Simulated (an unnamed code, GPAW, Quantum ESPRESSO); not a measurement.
TiAg: programs and potentials compared

```
CELL_PARAMETERS angstrom
2.90381 0.00000 0.00000
0.00000 2.90381 0.00000
0.00000 0.00000 8.13270
ATOMIC_POSITIONS crystal
Ag 0.50000 0.00000 0.62675
Ag 0.00000 0.50000 0.37325
Ti 0.50000 0.00000 0.11651
Ti 0.00000 0.50000 0.88349
```

The cell comes from a database or a generator and needn't be the stable form of this composition.

Alike in all runs: task single point; functional PBEsol; k mesh 9 × 9 × 4; occupations fermi-dirac, width 0.05 eV; no spin polarisation; no spin-orbit coupling. Pressure is positive in compression and, in plane waves, holds the error of the finite cutoff.

```tsv
program and potentials	plane-wave cutoff (eV)	notes	pressure (GPa)	largest force (eV/Å)
unnamed code, all-electron LAPW, scalar-relativistic	-	-	-3.73	0.129
GPAW, PAW data sets generated for this functional	600	14.5 valence electrons an atom on average	?	?
Quantum ESPRESSO, GBRV 1.5 PBEsol	762	15.5 valence electrons an atom on average	-3.89	0.131
```

Problem. Estimate from the other rows what the run with GPAW, PAW data sets generated for this functional gave.

Solution. Pressure -3.92 GPa; largest force 0.109 eV/Å. The other rows, which needn't bracket it: pressure -3.89 to -3.73; largest force 0.129 to 0.131.

Wall-clock times with 4 atoms in the input: PBEsol single point in the unnamed code, 27 s on 2 threads of Arm Neoverse V1. The hosts were shared, so the times are rough. The unnamed code was a development build. The version of Quantum ESPRESSO was 7.5.
